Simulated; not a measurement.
The system is SnS.

```
CELL_PARAMETERS angstrom
0.00000 2.90000 2.90000
2.90000 0.00000 2.90000
2.90000 2.90000 0.00000
ATOMIC_POSITIONS crystal
Sn 0.50000 0.50000 0.50000
S 0.00000 0.00000 0.00000
```

Measurements of this composition are mostly on another form, of space group No. 62.

```yaml
Program: an electronic-structure code
Task: relaxation of cell and atoms
Functional: B3LYP
Potentials_or_basis: built-in PAW
Cutoff: "420 eV (not typed: the program's choice for these potentials)"
k_mesh: 4 × 4 × 4
Occupations: fermi-dirac, width 0.05 eV
Spin: no spin polarisation
```

At the start: volume 24.39 Å³/atom.

Task: Where does the relaxation end?

Result: It ends after 5 steps and the volume is 26.35 Å³/atom (+8.1 %); space group Fm-3m (No. 225, to 0.05 Å).

The path:
| step | energy change (eV) | largest force (eV/Å) | volume (Å³) |
| --- | --- | --- | --- |
| 1 | 0.0000 | 0.0000 | 48.78 |
| 2 | -0.0306 | 0.0000 | 52.05 |
| 3 | -0.0305 | 0.0000 | 53.34 |
| 4 | -0.0318 | 0.0000 | 52.71 |
| 5 | -0.0324 | 0.0000 | 52.71 |

Final structure:
```xyz
2
Lattice="0.0000 2.9758 2.9758 2.9758 0.0000 2.9758 2.9758 2.9758 0.0000" Properties=species:S:1:pos:R:3 pbc="T T T"
Sn    2.9758    2.9758    2.9758
S     0.0000    0.0000    0.0000
```

Caveat: the k mesh is coarse (spacing up to 0.47 Å⁻¹), so the values aren't converged, least of all with exact exchange; the plane-wave basis is chosen anew once the cell has moved, so the energies of steps on either side of that aren't comparable; the PAW data sets come from PBE, with cores solved anew for the run's functional, which leaves a small shift of forces and pressure.

The B3LYP cell relaxation behind this (2 atoms in its input) took 1.9 min of wall time on one NVIDIA H100 GPU, with 2 threads of AMD EPYC 7R13 (Zen 3). The host was shared with other jobs. The program was a development build.
